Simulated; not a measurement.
# CuO (P1): further runs

The runs below take CuO through band structure, density of states, elastic constants, with LDA, PBE.

Program: an electronic-structure code. These are calculated values, not measurements. Logs are shortened: lines on timing, memory, paths and dates and some standing lists are left out, and cuts for length are marked.

## Step 1: Starting point

The typed cell holds 2 atoms: a = 2.993 Å, b = 2.993 Å, c = 2.993 Å, α = 60.00°, β = 60.00°, γ = 60.00°.

The cell comes from a database or a generator and needn't be the stable form of this composition.

## Step 2: Band structure, LDA

input.yaml reads:

```yaml
crystal:
  lattice:
    - [0.0, 2.11656, 2.11656]
    - [2.11656, 0.0, 2.11656]
    - [2.11656, 2.11656, 0.0]
  atoms:
    - { symbol: Cu, position: [0.02949772, 0.02810087, 0.90802599] }
    - { symbol: O, position: [0.47050228, 0.47189913, 0.59197401] }
hamiltonian:
  xc: lda
  pseudopotentials: { kind: paw }
kpoints:
  mp_grid: { grid: [11, 11, 11] }
  band_path:
    path:
      - [[0.0, 0.0, 0.0], [0.5, 0.0, 0.5], [0.5, 0.25, 0.75], [0.375, 0.375, 0.75], [0.0, 0.0, 0.0], [0.5, 0.5, 0.5], [0.625, 0.25, 0.625], [0.5, 0.25, 0.75], [0.5, 0.5, 0.5], [0.375, 0.375, 0.75]]
      - [[0.625, 0.25, 0.625], [0.5, 0.0, 0.5]]
    npoints: 14
scf:
  occupations: { method: fermi_dirac, width: 0.05 }
  n_extra_bands: 6
output:
  forces: true
  stress: true
  eigenvalues: true
  fatbands: true
```

Potentials or basis: built-in PAW.

Command:

```console
$ dft run input.yaml --threads 2 --pin off --max-ram 5632MiB --backend cpu --events-out ev --progress --plain --runs-dir out
```

Log:

```text
Warning: RAYON_NUM_THREADS=2 ignored (pool sized by the plan → 2); use --threads N
scf.n_extra_bands = 6 over 13 filled bands (N_el = 25.0): the run solves 19 bands
Engine: dft, aarch64-unknown-linux-gnu
Pseudopotentials: kind: paw
Pseudopotential: Cu, paw, valence charge 19, recommended cutoff 420 eV (normal), Cu.paw
Pseudopotential: O, paw, valence charge 6, recommended cutoff 420 eV (normal), O.paw
Functional definition: SPW92
  exchange = slater_x
  correlation = pw_c
Crystal: 2 atoms, lattice volume = 18.964 Å³
Basis set: ecut = 420 eV, 339 PW (Γ)
Bands: 19, of which v1, the nominal top of the filled ones, is band 13 counted from 1 (12 counted from 0)
Symmetry: 1 space group operations
Space group: P1 (ITA 1), of the structure as read, at distance tolerance 2.7e-5 Å
k-points: 666 of 1331 (time reversal used)
Non-local potential: Cu, projectors of the file, l = 0: 3, l = 1: 2, l = 2: 3, l = 3: 1
Non-local potential: O, projectors of the file, l = 0: 2, l = 1: 2, l = 2: 1
PAW form: soft (Blöchl's): semilocal exchange-correlation on the pseudo side does not see the compensation charge
PAW frozen core: Cu, regenerated for the run's functional, and the local potential with it (the file was generated under x = pbe(κ = 0.804, μ = 0.2195149727645171), c = pbe(β = 0.06672455060314922))
PAW frozen core: O, regenerated for the run's functional, and the local potential with it (the file was generated under x = pbe(κ = 0.804, μ = 0.2195149727645171), c = pbe(β = 0.06672455060314922))
PAW one-centre angular grid: Cu, 590 points (default); XC on 64 Gauss nodes
PAW one-centre angular grid: O, 110 points (default); XC on 64 Gauss nodes
Initial density: superposition of atomic densities (neutral atoms: chi_scale 0, normalization atom), corrected by the library's trained network
Initial wavefunctions: pseudopotential atomic-orbital guess
Functional: x = slater, c = lda
SCF iter   1: F=—  HF=-7109.019905 eV  |F-HF|=—  |Δ(HF+E_count)|=         —  Δρ=2.43e-2  dr2=5.95e-2  ethr=1.77e-3  ⟨swp⟩=5.9  Hψ=55615  notcnv=0  defer=39
preconditioner: auto → none  [metal: Δε(μ)=0.000 eV  Ē_g=18.388 eV  σ=0.050 eV  W_gap=0.00  n_scr=8 (ndim 8)  ℏωp=35.2 eV  f_vac=0.000  D(μ)=2.42/eV (n_scr^D=26)  sad-step TF]
SCF iter   2: F=—  HF=-7109.004707 eV  |F-HF|=—  |Δ(HF+E_count)|=   1.52e-2  Δρ=9.96e-3  dr2=1.50e-2  ethr=2.38e-4  ⟨swp⟩=2.3  Hψ=24334  notcnv=0  defer=1008
SCF iter   3: F=—  HF=-7109.000711 eV  |F-HF|=—  |Δ(HF+E_count)|=   4.00e-3  Δρ=2.79e-3  dr2=1.29e-3  ethr=5.98e-5  ⟨swp⟩=2.1  Hψ=14233  notcnv=0  defer=1008
SCF iter   4: F=—  HF=-7109.000342 eV  |F-HF|=—  |Δ(HF+E_count)|=   3.69e-4  Δρ=3.91e-4  dr2=1.93e-5  ethr=5.17e-6  ⟨swp⟩=1.5  Hψ=13319  notcnv=0  defer=1008
SCF iter   5: F=—  HF=-7109.000338 eV  |F-HF|=—  |Δ(HF+E_count)|=   4.26e-6  Δρ=3.77e-5  dr2=1.13e-7  ethr=7.72e-8  ⟨swp⟩=1.0  Hψ=11900  notcnv=0  defer=1008
SCF iter   6: F=-7109.000338 eV  HF=-7109.000338 eV  |F-HF|=9.81e-9  |Δ(HF+E_count)|=   1.83e-8  Δρ=1.09e-5  dr2=6.01e-9  ethr=4.00e-10  ⟨swp⟩=7.2  Hψ=55180  notcnv=0
SCF 1 converged in 6 iterations: F = -7109.000338 eV  dr2 = 6.01e-9
NSCF: frozen V_eff on 142 k-points
SCF converged after 6 iterations
Free energy (F): -7109.000338 eV
Harris-Foulkes:  -7109.000338 eV  (|F-HF|=9.81e-9)
Internal energy: -7108.979470 eV  (E = F + TS)
E sigma→0 (E₀):  -7108.989904 eV
Entropy (-TS):   -0.020868 eV (-10.434 meV/atom)
Fermi energy:    12.697202 eV
--- Per-component energies (eV) ---
  E_band       = -403.964618
  E_kinetic    = 471.393827
  E_local      = -4657.856159  (includes V_loc(G=0)·N_el)
  E_nonlocal   = 447.272605
  E_hartree    = 2015.011853
  E_xc         = -160.313947
  E_vxc        = -207.102433  (∫ρ·V_xc dr)
  E_paw        = -1739.927101  (= ΣΔE_a)
  E_vpaw       = -487.697692  (= ΣTr[D̂ρ^β])
  E_aug_tail   = 0.002498  (compensation charges beyond the density's cutoff)
  E_ewald      = -3485.109627
  E_core_change = 0.546582  (= ΣΔE_core)
  E_smearing   = -0.020868  (= −TS)
  E_closure    = 0.000000  (closes the sum)
  Σ components = -7109.000338   (vs F -7109.000338, Δ=0.00e0)
--- Forces (eV/Å), atoms counted from 1 ---
  atom   1  Cu     0.41365338     0.36549258    -0.22313338
  atom   2  O     -0.41366307    -0.36550148     0.22313945
  max |Σ_I F_I| component: 9.69e-6 eV/Å
--- Stress (GPa, compression-positive) ---
        2.822888      -2.874943       2.261800
       -2.874944       2.041300       2.095271
        2.261803       2.095273      -0.432209
  P = ⅓ Tr σ = 1.4773 GPa (14.773 kbar)
--- Band table (eV; the first three rows and the last of 666) ---
  k-point 0: bands = ["-98.7263", "-56.6072", "-56.5857", "-56.4459", "-6.7756", "8.0857", "8.1425", "8.8090", "10.1785", "10.2119", "12.1924", "12.4573", "12.4883", "14.1434", "29.4501", "30.6352", "30.7635", "31.3951", "34.2677"]
  k-point 1: bands = ["-98.7263", "-56.6075", "-56.5859", "-56.4472", "-6.6898", "7.9821", "8.0389", "8.5321", "10.2200", "10.2492", "11.7997", "12.5775", "12.6079", "14.8453", "27.8661", "30.3368", "30.4533", "32.2944", "33.7371"]
  k-point 2: bands = ["-98.7260", "-56.6080", "-56.5864", "-56.4506", "-6.4508", "7.7183", "7.7408", "7.8188", "10.3364", "10.3581", "11.4005", "12.8811", "12.9074", "16.1013", "25.6600", "29.3192", "29.4006", "32.6740", "33.7388"]
  k-point 665: bands = ["-98.7250", "-56.6201", "-56.5923", "-56.4499", "-5.4937", "5.1780", "7.4701", "8.4034", "10.4968", "10.5892", "11.1395", "12.3261", "12.8915", "19.5288", "21.5943", "25.9949", "28.3100", "33.2890", "36.1687"]
```

Wall time 13 s (2 threads of Arm Neoverse V2, shared host); peak memory 0.52 GiB.

What came out:

* Free energy: -7109.0003 eV
* Pressure: 1.5 GPa
* Largest force: 0.595 eV/Å
* Band gap on the k mesh: none (metal or under the smearing width)

Forces in eV/Å, atoms in the order of the input:
```
Cu   0.414  0.365 -0.223
O   -0.414 -0.366  0.223
```

Stress tensor (GPa, compression positive):
```
 2.82 -2.87  2.26
-2.87  2.04  2.10
 2.26  2.10 -0.43
```

Levels at the corners of the path, in eV from the Fermi level:
```
point  band 9  band 10  band 11  band 12  band 13  band 14  band 15  band 16  band 17  band 18
    Γ   -2.52    -2.49    -0.50    -0.24    -0.21     1.45    16.75    17.94    18.07    18.70
    X   -1.96    -1.81    -1.74    -1.32    -1.27     5.11    10.95    11.14    16.23    17.77
    W   -2.12    -1.75    -1.74    -1.59    -0.39     7.15    10.69    10.77    13.89    21.80
    K   -2.06    -1.91    -1.61    -1.04    -0.33     6.77    10.03    10.75    15.50    18.92
    Γ   -2.52    -2.49    -0.50    -0.24    -0.21     1.45    16.75    17.94    18.07    18.70
    L   -2.12    -2.09    -1.54    -0.32     0.48     6.40     9.04    14.50    14.92    19.65
    U   -2.75    -1.94    -1.64    -1.44    -0.21     6.60    10.36    10.83    16.22    18.37
    W   -2.12    -1.75    -1.74    -1.59    -0.39     7.15    10.69    10.77    13.89    21.80
    L   -2.12    -2.09    -1.54    -0.32     0.48     6.40     9.04    14.50    14.92    19.65
    K   -2.06    -1.91    -1.61    -1.04    -0.33     6.77    10.03    10.75    15.50    18.92
    U   -2.75    -1.94    -1.64    -1.44    -0.21     6.60    10.36    10.83    16.22    18.37
    X   -1.96    -1.81    -1.74    -1.32    -1.27     5.11    10.95    11.14    16.23    17.77
```

Caveat: the pressure holds a Pulay correction of +1.0 GPa for the finite cutoff; an odd number of electrons without spin polarisation forces a metal; a magnetic or distorted state may lie lower; the run has no spin polarisation; semilocal functionals often make such compounds metallic where correlation or magnetic order opens a gap, which also shifts bond lengths; the PAW data sets come from PBE, with cores solved anew for the run's functional, which leaves a small shift of forces and pressure.

## Step 3: Density of states, LDA

input.yaml reads:

```yaml
crystal:
  lattice:
    - [0.0, 2.11656, 2.11656]
    - [2.11656, 0.0, 2.11656]
    - [2.11656, 2.11656, 0.0]
  atoms:
    - { symbol: Cu, position: [0.02949772, 0.02810087, 0.90802599] }
    - { symbol: O, position: [0.47050228, 0.47189913, 0.59197401] }
hamiltonian:
  xc: lda
  pseudopotentials: { kind: paw }
kpoints:
  mp_grid: { grid: [11, 11, 11] }
scf:
  occupations: { method: fermi_dirac, width: 0.05 }
  n_extra_bands: 6
output:
  forces: true
  stress: true
  eigenvalues: true
  dos: { projected: false, de: 0.05, nscf_kmesh: { grid: [17, 17, 17] } }
  write_density: true
  write_potential: true
  elf: true
  volumetric_format: npy
```

Potentials or basis: built-in PAW.

Command:

```console
$ dft run input.yaml --threads 2 --pin off --max-ram 5632MiB --backend cpu --events-out ev --progress --plain --runs-dir out
```

Log:

```text
Warning: RAYON_NUM_THREADS=2 ignored (pool sized by the plan → 2); use --threads N
scf.n_extra_bands = 6 over 13 filled bands (N_el = 25.0): the run solves 19 bands
[... 7 set-up lines as earlier in the session ...]
Crystal: 2 atoms, lattice volume = 18.964 Å³
Basis set: ecut = 420 eV, 339 PW (Γ)
Bands: 19, of which v1, the nominal top of the filled ones, is band 13 counted from 1 (12 counted from 0)
[... 2 set-up lines as earlier in the session ...]
k-points: 666 of 1331 (time reversal used)
[... 10 set-up lines as earlier in the session ...]
SCF iter   1: F=—  HF=-7109.019905 eV  |F-HF|=—  |Δ(HF+E_count)|=         —  Δρ=2.43e-2  dr2=5.95e-2  ethr=1.77e-3  ⟨swp⟩=5.9  Hψ=55615  notcnv=0  defer=39
preconditioner: auto → none  [metal: Δε(μ)=0.000 eV  Ē_g=18.388 eV  σ=0.050 eV  W_gap=0.00  n_scr=8 (ndim 8)  ℏωp=35.2 eV  f_vac=0.000  D(μ)=2.42/eV (n_scr^D=26)  sad-step TF]
SCF iter   2: F=—  HF=-7109.004707 eV  |F-HF|=—  |Δ(HF+E_count)|=   1.52e-2  Δρ=9.96e-3  dr2=1.50e-2  ethr=2.38e-4  ⟨swp⟩=2.3  Hψ=24334  notcnv=0  defer=1008
SCF iter   3: F=—  HF=-7109.000711 eV  |F-HF|=—  |Δ(HF+E_count)|=   4.00e-3  Δρ=2.79e-3  dr2=1.29e-3  ethr=5.98e-5  ⟨swp⟩=2.1  Hψ=14233  notcnv=0  defer=1008
SCF iter   4: F=—  HF=-7109.000342 eV  |F-HF|=—  |Δ(HF+E_count)|=   3.69e-4  Δρ=3.91e-4  dr2=1.93e-5  ethr=5.17e-6  ⟨swp⟩=1.5  Hψ=13319  notcnv=0  defer=1008
SCF iter   5: F=—  HF=-7109.000338 eV  |F-HF|=—  |Δ(HF+E_count)|=   4.26e-6  Δρ=3.77e-5  dr2=1.13e-7  ethr=7.72e-8  ⟨swp⟩=1.0  Hψ=11900  notcnv=0  defer=1008
SCF iter   6: F=-7109.000338 eV  HF=-7109.000338 eV  |F-HF|=9.81e-9  |Δ(HF+E_count)|=   1.83e-8  Δρ=1.09e-5  dr2=6.01e-9  ethr=4.00e-10  ⟨swp⟩=10.2  Hψ=79088  notcnv=0
SCF 1 converged in 6 iterations: F = -7109.000338 eV  dr2 = 6.01e-9
NSCF: frozen V_eff on 2457 k-points
SCF converged after 6 iterations
Free energy (F): -7109.000338 eV
Harris-Foulkes:  -7109.000338 eV  (|F-HF|=9.81e-9)
Internal energy: -7108.979470 eV  (E = F + TS)
E sigma→0 (E₀):  -7108.989904 eV
Entropy (-TS):   -0.020868 eV (-10.434 meV/atom)
Fermi energy:    12.697202 eV
--- Per-component energies (eV) ---
  E_band       = -403.964618
  E_kinetic    = 471.393827
  E_local      = -4657.856158  (includes V_loc(G=0)·N_el)
  E_nonlocal   = 447.272604
  E_hartree    = 2015.011852
  E_xc         = -160.313947
  E_vxc        = -207.102433  (∫ρ·V_xc dr)
  E_paw        = -1739.927100  (= ΣΔE_a)
  E_vpaw       = -487.697691  (= ΣTr[D̂ρ^β])
  E_aug_tail   = 0.002498  (compensation charges beyond the density's cutoff)
  E_ewald      = -3485.109627
  E_core_change = 0.546582  (= ΣΔE_core)
  E_smearing   = -0.020868  (= −TS)
  E_closure    = -0.000000  (closes the sum)
  Σ components = -7109.000338   (vs F -7109.000338, Δ=0.00e0)
--- Forces (eV/Å), atoms counted from 1 ---
  atom   1  Cu     0.41365388     0.36549311    -0.22313401
  atom   2  O     -0.41366282    -0.36550122     0.22313915
  max |Σ_I F_I| component: 8.93e-6 eV/Å
--- Stress (GPa, compression-positive) ---
        2.822892      -2.874947       2.261804
       -2.874947       2.041301       2.095275
        2.261806       2.095276      -0.432213
  P = ⅓ Tr σ = 1.4773 GPa (14.773 kbar)
--- Band table (eV; the first three rows and the last of 666) ---
  k-point 0: bands = ["-98.7263", "-56.6072", "-56.5857", "-56.4459", "-6.7756", "8.0857", "8.1425", "8.8090", "10.1785", "10.2119", "12.1924", "12.4573", "12.4883", "14.1434", "29.4501", "30.6352", "30.7635", "31.3951", "34.2677"]
  k-point 1: bands = ["-98.7263", "-56.6075", "-56.5859", "-56.4472", "-6.6898", "7.9821", "8.0389", "8.5321", "10.2200", "10.2492", "11.7997", "12.5775", "12.6079", "14.8453", "27.8661", "30.3368", "30.4533", "32.2944", "33.7371"]
  k-point 2: bands = ["-98.7260", "-56.6080", "-56.5864", "-56.4506", "-6.4508", "7.7183", "7.7408", "7.8188", "10.3364", "10.3581", "11.4005", "12.8811", "12.9074", "16.1013", "25.6600", "29.3192", "29.4006", "32.6740", "33.7388"]
  k-point 665: bands = ["-98.7250", "-56.6201", "-56.5923", "-56.4499", "-5.4937", "5.1780", "7.4701", "8.4034", "10.4968", "10.5892", "11.1395", "12.3261", "12.8915", "19.5288", "21.5943", "25.9949", "28.3100", "33.2890", "36.1687"]
```

rho_z.tsv:

```text
# z_ang	rho[e/angstrom^3]
# format = dft-planar-average/11
# lattice	0.000000000	2.116560000	2.116560000
# lattice	2.116560000	0.000000000	2.116560000
# lattice	2.116560000	2.116560000	0.000000000
# sites	2
# site	29	1.981368667	1.984325184	0.121910872
# site	8	2.251751333	2.248794816	1.994649128
0.000000	2.328265e0
0.124719	1.559223e0
0.249439	9.724684e-1
0.374158	6.011726e-1
0.498878	3.930632e-1
0.623597	2.891833e-1
[... 16 lines left out ...]
2.743829	3.503624e0
2.868548	3.081179e0
```

Wall time 28 s (2 threads of Arm Neoverse V2, shared host); peak memory 0.77 GiB.

What came out:

```yaml
Free_energy: -7109.0003 eV
Pressure: 1.5 GPa
Largest_force: 0.595 eV/Å
Band_gap_on_the_k_mesh: none (metal or under the smearing width)
Density_of_states_at_the_Fermi_level: 2.52 states/eV per cell
```

Forces on the atoms (eV/Å):
```
Cu   0.414  0.365 -0.223
O   -0.414 -0.366  0.223
```

Stress tensor (GPa, compression positive):
```
 2.82 -2.87  2.26
-2.87  2.04  2.10
 2.26  2.10 -0.43
```

States per cell in windows of 0.5 eV (zero at the Fermi level; states under -8 eV left out):
```csv
from (eV),total
-8.0,0.03
-7.5,0.27
-7.0,0.83
-6.5,0.71
-6.0,0.73
-5.5,1.53
-5.0,1.00
-4.5,0.73
-4.0,0.15
-3.5,0.00
-3.0,0.71
-2.5,2.80
-2.0,2.06
-1.5,1.15
-1.0,0.88
-0.5,1.58
0.0,0.64
0.5,0.19
1.0,0.00
1.5,0.01
2.0,0.01
2.5,0.02
3.0,0.04
3.5,0.05
4.0,0.07
4.5,0.09
5.0,0.17
5.5,0.30
6.0,0.34
6.5,0.36
7.0,0.41
7.5,0.12
```

Caveat: the pressure holds a Pulay correction of +1.0 GPa for the finite cutoff; an odd number of electrons without spin polarisation forces a metal; a magnetic or distorted state may lie lower; the run has no spin polarisation; semilocal functionals often make such compounds metallic where correlation or magnetic order opens a gap, which also shifts bond lengths; the PAW data sets come from PBE, with cores solved anew for the run's functional, which leaves a small shift of forces and pressure.

(Continued in part 2 of 2.)
